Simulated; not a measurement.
**CrB2: the effect of functional**

Crystal: CrB2.

```xyz
3
Lattice="3.0283 0.0000 0.0000 -1.5141 2.6225 0.0000 0.0000 0.0000 3.1302" Properties=species:S:1:pos:R:3 pbc="T T T"
Cr    0.0000    0.0000    0.0000
B     1.5141    0.8742    1.5651
B     0.0000    1.7484    1.5651
```

The cell isn't the ideal one: volume scaled by 1.06.

Alike in all runs:

- Program: an electronic-structure code
- Task: single point
- Potentials or basis: built-in PAW
- k mesh: 10 × 10 × 9
- Occupations: fermi-dirac, width 0.05 eV
- Spin: collinear spin, ferromagnetic start
- Starting moments: [3.0, 0.0, 0.0] μB

```csv
functional,cutoff,pressure (GPa),moment (μB)
LDA,420 eV (not typed: the program's choice for these potentials),-30.2,1.24
PBEsol,420 eV (not typed: the program's choice for these potentials),-22.6,1.44
r2SCAN,500 eV (not typed: the program's choice for these potentials),?,?
```

Problem. What does the run with functional r2SCAN give?

Solution. Pressure -11.8 GPa; moment 2.13 μB.

Caveats: a cell with one magnetic atom can't hold antiferromagnetic order, which such compounds often take; the PAW data sets come from PBE, with cores solved anew for the run's functional, which leaves a small shift of forces and pressure; the magnetic or orbital state may not be the lowest (some runs).

Wall times with 3 atoms in the input: LDA single point, 3.3 s; PBEsol single point, 4 s; r2SCAN single point, 10 s. They ran on 2 threads of Intel Xeon at 2.7 GHz. The times give a sense of scale, and aren't a controlled comparison. The hosts were shared, and the program was a development build.
